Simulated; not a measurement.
Li2VGa3O8 — field gradients at the nuclei

The cell is a computed structure from the Materials Project (it need not be an observed phase).

```yaml
crystal:
  lattice:
    - [5.19017, 0.00000, 0.00000]
    - [0.00320, 5.44755, 0.00000]
    - [0.04115, 0.01681, 6.70801]
  atoms:
    - { symbol: Li, position: [0.50742, 0.42948, 0.86911] }
    - { symbol: Li, position: [0.99399, 0.08244, 0.38461] }
    - { symbol: V, position: [0.50061, 0.92662, 0.12372] }
    - { symbol: Ga, position: [0.00241, 0.57309, 0.62536] }
    - { symbol: Ga, position: [0.51703, 0.42439, 0.38942] }
    - { symbol: Ga, position: [0.98857, 0.08754, 0.85496] }
    - { symbol: O, position: [0.83346, 0.96864, 0.10107] }
    - { symbol: O, position: [0.92966, 0.90446, 0.63443] }
    - { symbol: O, position: [0.42949, 0.61366, 0.15318] }
    - { symbol: O, position: [0.35520, 0.51485, 0.61667] }
    - { symbol: O, position: [0.86538, 0.41528, 0.40349] }
    - { symbol: O, position: [0.87987, 0.40368, 0.84936] }
    - { symbol: O, position: [0.39120, 0.09781, 0.32659] }
    - { symbol: O, position: [0.35153, 0.05805, 0.91781] }
```

Atom numbers follow the list; atoms alike are taken as one site, whose name carries the number of the first.

All values are calculated (DFT, PBE, plane waves and PAW, scalar-relativistic, 420 eV cutoff, Γ-centred 4×4×3 k-points, Fermi–Dirac smearing 0.02 eV), not measured.

V_zz is the principal component of the electric field gradient with the largest magnitude, η = (V_xx − V_yy)/V_zz and C_Q = eQV_zz/h.

⁷Li: I = 3/2, Q = -40.10 mb; 51V: I = 7/2, Q = -52.00 mb; ⁷¹Ga: I = 3/2, Q = 107.0 mb; O-17: I = 5/2, Q = -25.58 mb. Q values from Pyykkö, Mol. Phys. 116, 1328 (2018).

Q: Give the quadrupolar parameters of the distinct sites.

A: 

| site | atoms (order as listed) | first shell | V_xx, V_yy, V_zz (10²¹ V/m²) | η | C_Q (MHz) |
| --- | --- | --- | --- | --- | --- |
| Li1 | 1 | 4 O at 1.93–2.20 Å; also 1 O at 3.26 Å | -0.004, -0.19, 0.20 | 0.96 | -0.192 |
| Li2 | 2 | 4 O at 1.94–2.17 Å; also 1 O at 3.16 Å | -0.004, -0.18, 0.19 | 0.96 | -0.180 |
| V | 3 | 4 O at 1.74–1.75 Å | 0.79, 3.09, -3.88 | 0.59 | 4.87 |
| Ga4 | 4 | 4 O at 1.85–1.87 Å | 0.77, 1.91, -2.68 | 0.43 | -6.94 |
| Ga5 | 5 | 4 O at 1.81–1.94 Å | 1.96, 8.04, -9.99 | 0.61 | -25.9 |
| Ga6 | 6 | 4 O at 1.81–1.94 Å | 1.64, 9.10, -10.74 | 0.69 | -27.8 |
| O7 | 7 | 1 V at 1.75 Å, 1 Ga at 1.94 Å, 1 Li at 2.17 Å | -0.44, -4.26, 4.70 | 0.81 | -2.91 |
| O8 | 8 | 2 Ga at 1.81–1.85 Å, 1 Li at 1.96 Å | -0.44, -8.15, 8.59 | 0.90 | -5.31 |
| O9 | 9 | 1 V at 1.75 Å, 1 Ga at 1.94 Å, 1 Li at 2.19 Å | -0.67, -4.57, 5.24 | 0.74 | -3.24 |
| O10 | 10 | 2 Ga at 1.81–1.86 Å, 1 Li at 1.93 Å | -0.44, -7.63, 8.08 | 0.89 | -4.99 |
| O11 | 11 | 2 Ga at 1.81–1.87 Å, 1 Li at 1.94 Å | -0.15, -7.85, 8.00 | 0.96 | -4.95 |
| O12 | 12 | 2 Ga at 1.81–1.87 Å, 1 Li at 1.94 Å | -0.063, -7.75, 7.82 | 0.98 | -4.83 |
| O13 | 13 | 1 V at 1.74 Å, 1 Ga at 1.94 Å, 1 Li at 2.10 Å; also 1 Li at 3.16 Å | -0.80, -3.93, 4.72 | 0.66 | -2.92 |
| O14 | 14 | 1 V at 1.74 Å, 1 Ga at 1.94 Å, 1 Li at 2.20 Å | -0.88, -4.08, 4.97 | 0.64 | -3.07 |

The largest force is 0.7 eV/Å, so the atoms aren't at the calculated equilibrium and relaxing them would move these values. With these PAW files V_zz is typically within 2 to 3 % of all-electron values, but misses above 10 % occur on Li. Where η is near 1 the sign of V_zz means little.

Timing: the run behind this (14 atoms in its input) took 48 s of wall time on one thread of Arm Neoverse V2. The command was `dft run input.yaml --threads 1 --pin off --max-ram 2560MiB --backend cpu --events-out ev --progress --plain --runs-dir out`. The host was shared with other jobs. The program was a development build.
